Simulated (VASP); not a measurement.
# Elastic tensor from stress against strain in VASP: time against plane-wave cutoff (eV)

VASP 6.6.1. In each row only this setting changes. Both runs of a row used the same kind of processor and as many cores (4 or 8) on a shared host; rows can differ in both.

| Material | Functional | Atoms | Plane-wave cutoff (eV), loosest | Time (s) | Plane-wave cutoff (eV), tightest | Time (s) | Ratio |
|---|---|---|---|---|---|---|---|
| C (Fd-3m) | LDA | 2 | 400 | 13 | 720 | 31 | 2.3 |
| BeTe (F-43m) | LDA | 2 | 250 | 15 | 450 | 32 | 2.1 |
| BeS (F-43m) | HSE06 | 2 | 300 | 89 | 390 | 150 | 1.7 |
| MgO (Fm-3m) | r2SCAN | 2 | 400 | 114 | 720 | 202 | 1.8 |
| SiC (F-43m) | HSE06 | 2 | 460 | 325 | 600 | 352 | 1.1 |
| ZnO (P6_3mc) | LDA | 4 | 400 | 176 | 720 | 462 | 2.6 |
| BAs (F-43m) | HSE06 | 2 | 370 | 635 | 480 | 649 | 1.0 |
| GaSb (F-43m) | HSE06 | 2 | 330 | 548 | 430 | 809 | 1.5 |
| GaP (F-43m) | HSE06 | 2 | 330 | 2069 | 430 | 2729 | 1.3 |

The tightest run takes 1.0 to 2.6 times as long as the loosest, 1.7 times in the median. These times include fixed costs, such as the start and steps that the setting doesn't touch.

Hardware used for the timed runs behind this: 4 MPI ranks of AMD EPYC 9R45 (Zen 5) or Intel Xeon Platinum 8259CL (Skylake/Cascade Lake). The machines were shared with other jobs.
